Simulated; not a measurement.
## MoW: relaxed-ion elastic tensor

Computed with DFT PBE, scalar-relativistic, plane waves, PAW. Plane waves to 420 eV; Γ-centred k mesh 24×24×12; Fermi-Dirac smearing of 0.15 eV. No spin polarisation.

The cell, relaxed at this level:
```yaml
crystal:
  lattice:
    - [1.58583, -2.24506, 0.00000]
    - [1.58583, 2.24506, 0.00000]
    - [0.00000, 0.00000, 4.48658]
  atoms:
    - { symbol: Mo, position: [0.00000, 0.00000, 0.00000] }
    - { symbol: W, position: [0.50000, 0.50000, 0.50000] }
```

It was relaxed at this level from a Materials Project cell. In a metal, frequencies and elastic constants depend on the k mesh and the smearing, soft modes and shear constants most. Spin–orbit coupling is left out, which matters for heavy elements.

Question: Give the relaxed-ion elastic constants (GPa, Voigt order xx yy zz yz xz xy, on the Cartesian axes of the cell above).

Answer:
C11 = 484.4, C12 = 179.0, C13 = 178.4, C22 = 452.7, C23 = 210.7, C33 = 450.9, C44 = 152.7, C55 = 119.9, C66 = 120.5 GPa; the others vanish.

Question: Is the crystal stable against homogeneous strain?

Answer: Yes: the least eigenvalue of the tensor is 119.9 GPa.

Question: And the moduli of a polycrystal (Hill averages)?

Answer: B = 280 GPa, G = 132 GPa, E = 343 GPa, ν = 0.30.

Cost: a run of the PBE elastic-constant calculation behind this (2 atoms in its input) took 15 min (wall time) on one thread of Arm Neoverse V2, with a peak memory of 1.4 GiB. Command: `dft run input.yaml --threads 1 --pin off --max-ram 2560MiB --backend cpu --events-out ev --progress --plain --runs-dir out`. The host was shared, so the time is rough. The program was a development build.
